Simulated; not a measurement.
Input and command of a plane-wave DFT calculation:

```yaml
crystal:
  lattice:
    - [3.6492, 0.0, 0.0]
    - [0.0, 3.6492, 0.0]
    - [0.0, 0.0, 6.4137]
  atoms:
    - { symbol: Al, position: [0.0, 0.0, 0.0] }
    - { symbol: Tl, position: [0.5, 0.5, 0.5] }
    - { symbol: F, position: [0.5, 0.0, 0.0] }
    - { symbol: F, position: [0.0, 0.5, 0.0] }
    - { symbol: F, position: [0.0, 0.0, 0.2737] }
    - { symbol: F, position: [0.0, 0.0, 0.7263] }
basis:
  ecutwfc: 420
kpoints:
  mp_grid: { grid: [6, 6, 4] }
hamiltonian:
  xc: pbe
scf:
  occupations: { method: gaussian, width: 0.1 }
  lower_state_search: "off"
output:
  forces: true
  stress: true
  eigenvalues: true
```

```bash
dft run input.yaml --threads 1 --pin off --max-ram 2560MiB --backend cpu --events-out ev --progress --plain --runs-dir out
```

Processor: Arm Neoverse V1, 1 thread, on a host shared with other jobs.

Problem. How long does it run, and how much memory does it take?

Solution. About 4.7 s on 1 thread of Arm Neoverse V1, on a shared host, peak memory 0.35 GiB. 
